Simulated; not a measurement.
# CrAgO2 (R-3m): further runs, part 2 of 2

The steps go on from the part before.

## (5) Single point, PBE+U, collinear spin, ferromagnetic start

input.yaml reads:

```yaml
crystal:
  lattice:
    - [1.49250042, 0.86169552, 6.16999799]
    - [-1.49250042, 0.86169552, 6.16999799]
    - [0.0, -1.72339103, 6.16999799]
  atoms:
    - { symbol: Cr, position: [0.5, 0.5, 0.5], spin: 4.0 }
    - { symbol: Ag, position: [0.0, 0.0, 0.0] }
    - { symbol: O, position: [0.1119, 0.1119, 0.1119] }
    - { symbol: O, position: [0.8881, 0.8881, 0.8881] }
hamiltonian:
  xc: pbe
  pseudopotentials: { kind: paw }
  hubbard:
    sites:
      - { species: Ag, l: d, u_eff: 4.0 }
      - { species: Cr, l: d, u_eff: 4.0 }
magnetization:
  spin_polarized: true
  initial_magnetization: 4.0
  spin_locking: { lock_magnetization: hard }
kpoints:
  mp_grid: { grid: [7, 7, 7] }
scf:
  occupations: { method: gaussian, width: 0.05 }
output:
  forces: true
  stress: true
  eigenvalues: true
```

Potentials or basis: built-in PAW.

On the command line:

```sh
> dft run input.yaml --threads 2 --pin off --max-ram 5632MiB --backend cpu --events-out ev --progress --plain --runs-dir out
```

The program printed:

```text
Warning: output.stress: scf.convergence.dr2_threshold = 1e-7 eV (the SCF's general default) is looser than the 4e-10 eV advised for a printed stress (1e-10 eV for each atom of the cell: 4). What an SCF threshold leaves in a stress goes as its square root, and in the free energy as the threshold itself, and one threshold admits the most on a small cell: of the crystals measured, under no hybrid functional and no lock of the moments, on runs that ended without the residual-converged pass, on stresses that held no estimate of that error, the worst erred by over 100 MPa in a component at 1e-7 eV an atom and by under 5 at 1e-10. Set scf.convergence.dr2_threshold to 4e-10 eV or tighter. The threshold is an SCF's pass mark: one that does not reach it within its budget of iterations ends unconverged, or closes short of it on a stop that the run arms, and scf.convergence.dr2_threshold's page says what that costs each kind of run
Warning: RAYON_NUM_THREADS=2 ignored (pool sized by the plan → 2); use --threads N
basis.fft_grid_basis auto: the FFT boxes are laid along the combinations [[1, 0, -1], [0, 1, -1], [0, 0, 1]] of the cell's own vectors, 2.985, 2.985 and 6.406 Å long. The dense box has 20×20×45 points. Along the cell's own vectors, as sized, it would have 45×45×45, 5.06 times as many. Of the 12 symmetry operations that the crystal satisfies within crystal.symmetry.tolerance (time reversal apart; of a slab, those that keep its plane) the dense box along the cell's own vectors carries 12, and the one as laid loses 8 of those. basis.fft_grid_basis: typed keeps the cell's own vectors: state it where this run's energies or levels are differenced outside the engine with another run's, or held beside a run that keeps those vectors.
[... 89 lines left out ...]
  k-point 2 ↑: bands = ["-79.1623", "-60.1231", "-42.8040", "-42.5787", "-42.5398", "-31.5365", "-31.4515", "-31.4253", "-6.3558", "-5.5291", "4.7054", "5.4728", "5.7372", "6.6560", "6.6824", "7.1655", "7.3327", "8.3433", "8.3734", "8.8921", "9.8788", "10.7153", "11.0972", "11.2022", "14.3475", "15.3152", "15.8645", "20.8860", "22.0589", "23.7419"]
  k-point 43 ↓: bands = ["-78.8903", "-56.8897", "-42.3780", "-42.3439", "-42.3321", "-28.3186", "-28.2881", "-28.2019", "-6.3788", "-5.4321", "6.4311", "6.5872", "6.7581", "6.8635", "7.0774", "7.3461", "7.4384", "8.6290", "9.1395", "10.3037", "10.7257", "15.1628", "16.6091", "16.9239", "17.3601", "17.9511", "17.9904", "18.7916", "22.9960", "25.1444"]
Occupation matrices written to <dir>
```

occupation_matrices:

```text
# The occupation matrices of the corrected shells as a run of the program 0.0.0 ended. An entry of
# hamiltonian.hubbard.sites starts from them by `starting_ns: <path of this file>`, where that key's refused
# combinations let it.
# Free energy -12099.288883 eV.
# projection_atom_Cr: [Ne] 3s2 3p6 3d5 4s1
[... 41 lines left out ...]
  site1_d_down:
    matrix:
      - [0.7264513431108158, 3.5561831257524545e-17, 1.2657598992375785e-10, 1.8601157940334456e-13, -2.3852447794681098e-18]
      - [3.491130995403324e-17, 0.9969884860870742, 3.015437292225309e-19, 7.318364664277155e-17, 0.00039712047221557116]
      - [1.2657598938165676e-10, 2.947674656444965e-19, 0.9969884860866456, 0.000397120476668557, 7.361732751176575e-17]
      - [1.8601179624377906e-13, 7.318364664277155e-17, 0.000397120476668557, 0.9887460005811742, -3.7269449679189215e-20]
      - [-1.951563910473908e-18, 0.00039712047221557116, 7.363088003892182e-17, -3.7269449679189215e-20, 0.9887460005807454]
```

It took 5.8 s on 2 threads of Arm Neoverse V2, shared host; peak memory 0.45 GiB.

What came out:

| Quantity | Value |
| --- | --- |
| Free energy | -12099.2889 eV |
| Pressure | 13.0 GPa |
| Largest force | 0.560 eV/Å |
| Net moment | 4.00 μB per cell |
| Absolute moment | 4.02 μB per cell |
| Site moments | Cr +2.61; Ag +0.30; O +0.11 μB |

Forces on the atoms (eV/Å):
```
Cr   0.000  0.000  0.000
Ag   0.000  0.000  0.000
O    0.000  0.000  0.560
O    0.000  0.000 -0.560
```

Eigenvalues of the final occupation matrices:
```csv
site,spin,trace,eigenvalues
site 1,1,3.73,0.38 0.38 0.99 0.99 0.99
site 1,2,0.62,0.06 0.07 0.07 0.21 0.21
site 2,1,4.95,0.97 1.00 1.00 1.00 1.00
site 2,2,4.70,0.73 0.99 0.99 1.00 1.00
```

Caveat: the magnetic or orbital state may not be the lowest; the pressure holds a Pulay correction of +0.6 GPa for the finite cutoff; the total moment is fixed, so each spin has its own Fermi level; a cell with one magnetic atom can't hold antiferromagnetic order, which such compounds often take; the thresholds are loose for stress. The state reached can hang on the start; a lower one may exist.

## (6) Single point, LDA+U, collinear spin, ferromagnetic start

Changes to input.yaml since step 5:

```diff
@@ -6,3 +6,3 @@
   atoms:
-    - { symbol: Cr, position: [0.5, 0.5, 0.5], spin: 4.0 }
+    - { symbol: Cr, position: [0.5, 0.5, 0.5], spin: 2.0 }
     - { symbol: Ag, position: [0.0, 0.0, 0.0] }
@@ -11,3 +11,3 @@
 hamiltonian:
-  xc: pbe
+  xc: lda
   pseudopotentials: { kind: paw }
@@ -15,7 +15,7 @@
     sites:
-      - { species: Ag, l: d, u_eff: 4.0 }
-      - { species: Cr, l: d, u_eff: 4.0 }
+      - { species: Ag, l: d, u_eff: 7.0 }
+      - { species: Cr, l: d, u_eff: 7.0 }
 magnetization:
   spin_polarized: true
-  initial_magnetization: 4.0
+  initial_magnetization: 2.0
   spin_locking: { lock_magnetization: hard }
```

Potentials or basis: built-in PAW.

On the command line:

```sh
> dft run input.yaml --threads 2 --pin off --max-ram 5632MiB --backend cpu --events-out ev --progress --plain --runs-dir out
```

Wall time 8.5 s (2 threads of Arm Neoverse V2, shared host); peak memory 0.58 GiB.

It converged, with:

```yaml
Free_energy: -11885.6155 eV
Pressure: -0.3 GPa
Largest_force: 1.849 eV/Å
Net_moment: 2.00 μB per cell
Absolute_moment: 4.01 μB per cell
Site_moments: Cr +2.47; Ag -0.26; O -0.25 μB
```

Forces on the atoms (eV/Å):
```
Cr   0.000  0.000  0.000
Ag   0.000  0.000  0.000
O    0.000  0.000  1.849
O    0.000  0.000 -1.849
```

Stress tensor (GPa, compression positive):
```
-5.38  0.00  0.00
 0.00 -5.38  0.00
 0.00  0.00  9.74
```

Eigenvalues of the final occupation matrices:
```tsv
site	spin	trace	eigenvalues
site 1	1	3.63	0.35 0.35 0.97 0.97 0.99
site 1	2	0.66	0.06 0.08 0.08 0.22 0.22
site 2	1	4.76	0.78 0.99 0.99 1.00 1.00
site 2	2	4.97	0.98 1.00 1.00 1.00 1.00
```

Caveat: the magnetic or orbital state may not be the lowest; the pressure holds a Pulay correction of +0.8 GPa for the finite cutoff; the total moment is fixed, so each spin has its own Fermi level; a cell with one magnetic atom can't hold antiferromagnetic order, which such compounds often take; the PAW data sets come from PBE, with cores solved anew for the run's functional, which leaves a small shift of forces and pressure; forces of over 1 eV/Å show positions far from the minimum, so gaps and moduli don't describe the material at rest; the thresholds are loose for stress.

## (7) Overview

```csv
level,spin,U,fixed moment (μB),gap on the mesh (eV),pressure (GPa),moment (μB),largest force (eV/Å)
LDA+U,"collinear, random start","Ag d U = 7 eV, Cr d U = 7 eV",-,2.28,-1.7,3.00,0.70
LDA+U,"collinear, ferromagnetic start","Ag d U = 6 eV, Cr d U = 6 eV",3,-,-2.8,3.00,0.69
PBE+U,"collinear, random start","Ag d U = 5 eV, Cr d U = 5 eV",-,2.10,9.7,3.00,0.57
PBE+U,"collinear, ferromagnetic start","Ag d U = 4 eV, Cr d U = 4 eV",4,-,13.0,4.00,0.56
LDA+U,"collinear, ferromagnetic start","Ag d U = 7 eV, Cr d U = 7 eV",2,-,-0.3,2.00,1.85
```

Alike in all rows: task single point; potentials or basis built-in PAW; cell as given; k mesh 7 × 7 × 7; cutoff (eV) 420; smearing gaussian 0.05 eV.

The pressure there spans -2.8 GPa (LDA+U) to 13.0 GPa (PBE+U); a positive pressure means that this level wants a larger cell, a negative one a smaller.

Caveats: the magnetic or orbital state may not be the lowest; a cell with one magnetic atom can't hold antiferromagnetic order, which such compounds often take; the PAW data sets come from PBE, with cores solved anew for the run's functional, which leaves a small shift of forces and pressure (some runs); the total moment is fixed, so each spin has its own Fermi level (some runs); the thresholds are loose for stress (some runs); odd divisions of the mesh miss points on the zone boundary, where band edges often lie, so the gap on the mesh can be too wide (some runs); forces of over 1 eV/Å show positions far from the minimum, so gaps and moduli don't describe the material at rest (some runs).

Total energies depend on the potentials used, so only differences within one code and one set of settings carry meaning.
